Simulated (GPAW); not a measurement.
# Bi (Im-3m) in GPAW: further runs

One crystal, Bi, is run at these levels: PBEsol; tasks: relaxation of cell and atoms.

Everything below comes from runs of GPAW 26.7.0. Logs are shortened: lines on timing, memory, paths and dates and some standing lists are left out, and cuts for length are marked. The log counts tension as positive stress, the text compression.

**1. The structure**

Symmetry: Im-3m, No. 229, cubic system. Conventional cell: a = 3.963 Å, b = 3.963 Å, c = 3.963 Å, α = 90.00°, β = 90.00°, γ = 90.00°. Bi (site symmetry m-3m) has 8 Bi at 3.43 Å as nearest neighbours.

This isn't the form of Bi at room conditions, which is rhombohedral.

**2. Relaxation of cell and atoms, PBEsol**

run.py

```python
from ase import Atoms
from ase.filters import FrechetCellFilter
from ase.io import write
from ase.optimize import BFGS
from gpaw import GPAW, PW, setup_paths

setup_paths.insert(0, '.')

atoms = Atoms(['Bi'],
              cell=[[-1.9814305318, 1.9814305318, 1.9814305318],
                    [1.9814305318, -1.9814305318, 1.9814305318],
                    [1.9814305318, 1.9814305318, -1.9814305318]],
              scaled_positions=[[0.0, 0.0, 0.0]],
              pbc=True)

calc = GPAW(mode=PW(600),
            xc='PBEsol',
            kpts={'size': (9, 9, 9), 'gamma': True},
            occupations={'name': 'fermi-dirac', 'width': 0.05},
            nbands=15,
            convergence={'density': 1e-05, 'forces': 0.0001},
            maxiter=150,
            txt='gpaw.txt')
atoms.calc = calc
opt = BFGS(FrechetCellFilter(atoms), trajectory='relax.traj', logfile='-')
done = opt.run(fmax=0.02, steps=60)
calc.write('gs.gpw')
write('result.traj', atoms)
print('Converged:', done)
print('Cell:', atoms.cell.cellpar().round(4))
print('Volume:', round(atoms.get_volume(), 4))
print(atoms.get_scaled_positions().round(5))
```

Potentials or basis: PAW data sets generated in the run's folder for this functional, pw.

Launch:

```
$ gpaw-setup -f PBEsol Bi
$ OMP_NUM_THREADS=1 python run.py
```

gpaw.txt:

```text
__  _  _
 | _ |_)|_||  |
 |__||  | ||/\| - 26.7.0

Input parameters:
  mode=PW(ecut=600.0),
  convergence={'density': 1e-05, 'forces': 0.0001},
  kpts=MonkhorstPack(size=(9, 9, 9), gamma=True),
  maxiter=150,
  nbands=15,
  occupations=Occupations(name='fermi-dirac', width=0.05),
  xc=XC(name='PBEsol')

Diagonalizing LCAO Hamiltonian
Converting LCAO to pw mode

       Bi

Atoms  # Å, Bohr magnetons
|   | symbol |        x |        y |        z |    initial magnetic moments |
|---|--------|----------|----------|----------|-----------------------------|
| 0 |     Bi | 0.000000 | 0.000000 | 0.000000 | ( 0.0000,  0.0000,  0.0000) |

Unit cell  # Å
| periodic |         x |         y |         z |  lengths |     angles |
|----------|-----------|-----------|-----------|----------|------------|
|      yes | -1.981431 |  1.981431 |  1.981431 | 3.431938 | 109.471221 |
|      yes |  1.981431 | -1.981431 |  1.981431 | 3.431938 | 109.471221 |
|      yes |  1.981431 |  1.981431 | -1.981431 | 3.431938 | 109.471221 |

Number of symmetries: 48
Symmetry operations  # r_c * U_cc + t_c -> r_c
|    | kind |            matrix            |
|----|------|------------------------------|
|  0 |  σ   |  1, 1, 1,  0, 0,-1,  0,-1, 0 |
|  1 |  C4  |  1, 1, 1,  0, 0,-1, -1, 0, 0 |
|  2 |  C2  |  1, 1, 1,  0,-1, 0,  0, 0,-1 |
|  3 |  S6  |  1, 1, 1,  0,-1, 0, -1, 0, 0 |
|  4 |  S6  |  1, 1, 1, -1, 0, 0,  0, 0,-1 |
|  5 |  C4  |  1, 1, 1, -1, 0, 0,  0,-1, 0 |
|  6 |  E   |  1, 0, 0,  0, 1, 0,  0, 0, 1 |
|  7 |  σ   |  1, 0, 0,  0, 1, 0, -1,-1,-1 |
|  8 |  σ   |  1, 0, 0,  0, 0, 1,  0, 1, 0 |
|  9 |  C3  |  1, 0, 0,  0, 0, 1, -1,-1,-1 |
| 10 |  C3  |  1, 0, 0, -1,-1,-1,  0, 1, 0 |
| 11 |  σ   |  1, 0, 0, -1,-1,-1,  0, 0, 1 |
| 12 |  σ   |  0, 1, 0,  1, 0, 0,  0, 0, 1 |
| 13 |  C2  |  0, 1, 0,  1, 0, 0, -1,-1,-1 |
| 14 |  C3  |  0, 1, 0,  0, 0, 1,  1, 0, 0 |
| 15 |  S4  |  0, 1, 0,  0, 0, 1, -1,-1,-1 |
| 16 |  S4  |  0, 1, 0, -1,-1,-1,  1, 0, 0 |
[... 191 lines left out ...]
No gap
No difference between direct/indirect transitions

Stress tensor  # eV/Ang^3
|         x |         y |         z |
|-----------|-----------|-----------|
|  0.013000 | -0.000000 | -0.000000 |
| -0.000000 |  0.013000 | -0.000000 |
| -0.000000 | -0.000000 |  0.013000 |

Forces  # eV/Ang
|        x |        y |        z |
|----------|----------|----------|
| -0.00000 | -0.00000 | -0.00000 |  # Bi   0

Interpolating wave functions to new cell

       Bi

Atoms  # Å, Bohr magnetons
|   | symbol |         x |         y |         z |    initial magnetic moments |
|---|--------|-----------|-----------|-----------|-----------------------------|
| 0 |     Bi | -0.000000 | -0.000000 | -0.000000 | ( 0.0000,  0.0000,  0.0000) |

Unit cell  # Å
| periodic |         x |         y |         z |  lengths |     angles |
|----------|-----------|-----------|-----------|----------|------------|
|      yes | -1.970014 |  1.970014 |  1.970014 | 3.412163 | 109.471221 |
|      yes |  1.970014 | -1.970014 |  1.970014 | 3.412163 | 109.471221 |
|      yes |  1.970014 |  1.970014 | -1.970014 | 3.412163 | 109.471221 |

Number of symmetries: 48
Symmetry operations  # r_c * U_cc + t_c -> r_c
|    | kind |            matrix            |
|----|------|------------------------------|
|  0 |  σ   |  1, 1, 1,  0, 0,-1,  0,-1, 0 |
|  1 |  C4  |  1, 1, 1,  0, 0,-1, -1, 0, 0 |
|  2 |  C2  |  1, 1, 1,  0,-1, 0,  0, 0,-1 |
|  3 |  S6  |  1, 1, 1,  0,-1, 0, -1, 0, 0 |
|  4 |  S6  |  1, 1, 1, -1, 0, 0,  0, 0,-1 |
|  5 |  C4  |  1, 1, 1, -1, 0, 0,  0,-1, 0 |
|  6 |  E   |  1, 0, 0,  0, 1, 0,  0, 0, 1 |
|  7 |  σ   |  1, 0, 0,  0, 1, 0, -1,-1,-1 |
|  8 |  σ   |  1, 0, 0,  0, 0, 1,  0, 1, 0 |
|  9 |  C3  |  1, 0, 0,  0, 0, 1, -1,-1,-1 |
| 10 |  C3  |  1, 0, 0, -1,-1,-1,  0, 1, 0 |
| 11 |  σ   |  1, 0, 0, -1,-1,-1,  0, 0, 1 |
| 12 |  σ   |  0, 1, 0,  1, 0, 0,  0, 0, 1 |
| 13 |  C2  |  0, 1, 0,  1, 0, 0, -1,-1,-1 |
| 14 |  C3  |  0, 1, 0,  0, 0, 1,  1, 0, 0 |
| 15 |  S4  |  0, 1, 0,  0, 0, 1, -1,-1,-1 |
| 16 |  S4  |  0, 1, 0, -1,-1,-1,  1, 0, 0 |
[... 133 lines left out ...]
convergence criteria:
- Maximum integral of absolute [dens]ity change: 1e-05 electrons / valence electron
- Maximum change in the atomic [forces] across last 2 cycles: 0.0001 eV/Ang OR
Maximum error relative to the maximum force is below inf
- Maximum [total energy] change in last 3 cyles: 0.0005 eV / valence electron
- Maximum integral of absolute [eigenst]ate change: 4e-08 eV^2 / valence electron
maximum number of iterations: 150

SCF iterations
|iter     | |      energy | eigst |  dens |force |
|---------|-|-------------|-------|-------|------|
|iter:   1| |   -5.033797 | -2.04 |       |      |
|iter:   2| |   -5.032515 | -4.42 | -2.12 |      |
|iter:   3| |   -5.025348 | -3.98 | -2.16 |      |
|iter:   4| |   -5.025236c| -4.92 | -2.87 |      |
|iter:   5| |   -5.025290c| -4.73 | -3.31 |      |
|iter:   6| |   -5.025284c| -6.67 | -4.03 |      |
|iter:   7| |   -5.025284c| -7.60c| -4.50 |      |
|iter:   8| |   -5.025284c| -7.95c| -5.43c|      |
|iter:   9| |   -5.025284c| -8.01c| -5.78c|-23.67c|

Converged in 9 steps
Energy contributions relative to reference atoms: (reference = -584693.896228)

Energy contributions:
  Kinetic:          15.220930
  Coulomb:         -13.918392
  Zero:             -1.467828
  External:          0.000000
  Xc:               -4.857853
  Entropy:          -0.004282
  Spinorbit:         0.000000
  ----------------------------
  Free energy:      -5.027425
  Extrapolated:     -5.025284

dipole moment: (-7.678572, -7.678572, -7.678572)  # |e|*Ang
[... 21 lines left out ...]
No gap
No difference between direct/indirect transitions

Stress tensor  # eV/Ang^3
|         x |         y |         z |
|-----------|-----------|-----------|
|  0.007230 | -0.000000 | -0.000000 |
| -0.000000 |  0.007230 | -0.000000 |
| -0.000000 | -0.000000 |  0.007230 |

Forces  # eV/Ang
|        x |        y |       z |
|----------|----------|---------|
| -0.00000 | -0.00000 | 0.00000 |  # Bi   0

Interpolating wave functions to new cell

       Bi

Atoms  # Å, Bohr magnetons
|   | symbol |         x |         y |         z |    initial magnetic moments |
|---|--------|-----------|-----------|-----------|-----------------------------|
| 0 |     Bi | -0.000000 | -0.000000 | -0.000000 | ( 0.0000,  0.0000,  0.0000) |

Unit cell  # Å
| periodic |         x |         y |         z |  lengths |     angles |
|----------|-----------|-----------|-----------|----------|------------|
|      yes | -1.956336 |  1.956336 |  1.956336 | 3.388473 | 109.471221 |
|      yes |  1.956336 | -1.956336 |  1.956336 | 3.388473 | 109.471221 |
|      yes |  1.956336 |  1.956336 | -1.956336 | 3.388473 | 109.471221 |

Number of symmetries: 48
Symmetry operations  # r_c * U_cc + t_c -> r_c
|    | kind |            matrix            |
|----|------|------------------------------|
|  0 |  σ   |  1, 1, 1,  0, 0,-1,  0,-1, 0 |
|  1 |  C4  |  1, 1, 1,  0, 0,-1, -1, 0, 0 |
|  2 |  C2  |  1, 1, 1,  0,-1, 0,  0, 0,-1 |
|  3 |  S6  |  1, 1, 1,  0,-1, 0, -1, 0, 0 |
|  4 |  S6  |  1, 1, 1, -1, 0, 0,  0, 0,-1 |
|  5 |  C4  |  1, 1, 1, -1, 0, 0,  0,-1, 0 |
|  6 |  E   |  1, 0, 0,  0, 1, 0,  0, 0, 1 |
|  7 |  σ   |  1, 0, 0,  0, 1, 0, -1,-1,-1 |
|  8 |  σ   |  1, 0, 0,  0, 0, 1,  0, 1, 0 |
|  9 |  C3  |  1, 0, 0,  0, 0, 1, -1,-1,-1 |
| 10 |  C3  |  1, 0, 0, -1,-1,-1,  0, 1, 0 |
| 11 |  σ   |  1, 0, 0, -1,-1,-1,  0, 0, 1 |
| 12 |  σ   |  0, 1, 0,  1, 0, 0,  0, 0, 1 |
| 13 |  C2  |  0, 1, 0,  1, 0, 0, -1,-1,-1 |
| 14 |  C3  |  0, 1, 0,  0, 0, 1,  1, 0, 0 |
| 15 |  S4  |  0, 1, 0,  0, 0, 1, -1,-1,-1 |
| 16 |  S4  |  0, 1, 0, -1,-1,-1,  1, 0, 0 |
[... 133 lines left out ...]
convergence criteria:
- Maximum integral of absolute [dens]ity change: 1e-05 electrons / valence electron
- Maximum change in the atomic [forces] across last 2 cycles: 0.0001 eV/Ang OR
Maximum error relative to the maximum force is below inf
- Maximum [total energy] change in last 3 cyles: 0.0005 eV / valence electron
- Maximum integral of absolute [eigenst]ate change: 4e-08 eV^2 / valence electron
maximum number of iterations: 150

SCF iterations
|iter     | |      energy | eigst |  dens |force |
|---------|-|-------------|-------|-------|------|
|iter:   1| |   -5.039576 | -1.89 |       |      |
|iter:   2| |   -5.037713 | -4.28 | -2.04 |      |
|iter:   3| |   -5.027312 | -3.84 | -2.08 |      |
|iter:   4| |   -5.027150 | -4.76 | -2.79 |      |
|iter:   5| |   -5.027227c| -4.57 | -3.23 |      |
|iter:   6| |   -5.027218c| -6.50 | -3.95 |      |
|iter:   7| |   -5.027218c| -7.43c| -4.42 |      |
|iter:   8| |   -5.027218c| -7.78c| -5.34c|      |
|iter:   9| |   -5.027218c| -7.87c| -5.70c|-23.67c|

Converged in 9 steps
Energy contributions relative to reference atoms: (reference = -584693.896228)

Energy contributions:
  Kinetic:          16.192782
  Coulomb:         -14.687062
  Zero:             -1.469060
  External:          0.000000
  Xc:               -5.061531
  Entropy:          -0.004694
  Spinorbit:         0.000000
  ----------------------------
  Free energy:      -5.029565
  Extrapolated:     -5.027218

dipole moment: (-7.625908, -7.625908, -7.625908)  # |e|*Ang
[... 21 lines left out ...]
No gap
No difference between direct/indirect transitions

Stress tensor  # eV/Ang^3
|         x |         y |         z |
|-----------|-----------|-----------|
| -0.000237 | -0.000000 |  0.000000 |
| -0.000000 | -0.000237 |  0.000000 |
|  0.000000 |  0.000000 | -0.000237 |

Forces  # eV/Ang
|       x |        y |       z |
|---------|----------|---------|
| 0.00000 | -0.00000 | 0.00000 |  # Bi   0

# Writing to gs.gpw (mode='')
```

Run time: 27 s. Hardware: 1 thread of Arm Neoverse V1, shared host; peak memory 0.16 GiB.

Results:

```yaml
Free_energy: -5.0296 eV
Relaxed_volume: 29.95 Å³/atom
Relaxed_cell: a = 3.388 Å, b = 3.388 Å, c = 3.388 Å, α = 109.47°, β = 109.47°, γ = 109.47°
Space_group_after_relaxing_to_0.05_Å: Im-3m (No. 229)
Energy_gained_by_relaxing: 7.2 meV/atom
Ionic_steps: 3
Pressure_after_relaxing: 0.0 GPa
Band_gap_on_the_k_mesh: none (metal or under the smearing width)
```

Step by step:
```csv
step,energy change (eV),largest force (eV/Å),pressure (GPa),volume (Å³)
1,0.0000,0.0000,-2.08,31.12
2,-0.0053,0.0000,-1.16,30.58
3,-0.0072,0.0000,0.04,29.95
```

Final structure:
```
Bi
1.0
    -1.95634    1.95634    1.95634
     1.95634   -1.95634    1.95634
     1.95634    1.95634   -1.95634
Bi
1
Direct
  0.00000 0.00000 0.00000
```

Caveat: the real-space grid changes only in steps as the cell moves; spin-orbit coupling is left out, which moves the levels of the heavy elements.

**3. Relaxation of cell and atoms, PBEsol, target pressure 2 GPa, at which the enthalpy is minimised**

run.py: that of step 2 with these lines changed.

```diff
@@ -4,2 +4,3 @@
 from ase.optimize import BFGS
+from ase.units import GPa
 from gpaw import GPAW, PW, setup_paths
@@ -24,3 +25,3 @@
 atoms.calc = calc
-opt = BFGS(FrechetCellFilter(atoms), trajectory='relax.traj', logfile='-')
+opt = BFGS(FrechetCellFilter(atoms, scalar_pressure=2 * GPa), trajectory='relax.traj', logfile='-')
 done = opt.run(fmax=0.02, steps=60)
```

Potentials or basis: PAW data sets generated in the run's folder for this functional, pw.

Launch:

```
$ gpaw-setup -f PBEsol Bi
$ OMP_NUM_THREADS=1 python run.py
```

Run time: 27 s. Hardware: 1 thread of Arm Neoverse V1, shared host; peak memory 0.16 GiB.

The run converged. Its results:

- Free energy: -5.0230 eV
- Relaxed volume: 28.97 Å³/atom
- Relaxed cell: a = 3.351 Å, b = 3.351 Å, c = 3.351 Å, α = 109.47°, β = 109.47°, γ = 109.47°
- Space group after relaxing (to 0.05 Å): Im-3m (No. 229)
- Energy change on relaxing (the enthalpy is what falls): -0.4 meV/atom
- Ionic steps: 3
- Pressure after relaxing: 2.1 GPa
- Band gap on the k mesh: none (metal or under the smearing width)

The path:
```
step  energy change (eV)  largest force (eV/Å)  pressure (GPa)  volume (Å³)
   1              0.0000                0.0000           -2.08        31.12
   2             -0.0072                0.0000           -0.21        30.08
   3             -0.0004                0.0000            2.11        28.97
```

Final structure:
```
Bi
1.0
    -1.93484    1.93484    1.93484
     1.93484   -1.93484    1.93484
     1.93484    1.93484   -1.93484
Bi
1
Direct
  0.00000 0.00000 0.00000
```

Levels at points of the mesh, in eV from the Fermi level:
| k point | band 4 | band 5 | band 6 | band 7 | band 8 | band 9 | band 10 | band 11 |
| --- | --- | --- | --- | --- | --- | --- | --- | --- |
| (0.00, 0.00, 0.00) | -23.17 | -23.17 | -14.08 | 5.52 | 5.52 | 5.52 | 10.07 | 10.46 |

Caveat: the real-space grid changes only in steps as the cell moves; spin-orbit coupling is left out, which moves the levels of the heavy elements.

(Part 1 of 2 ends here.)
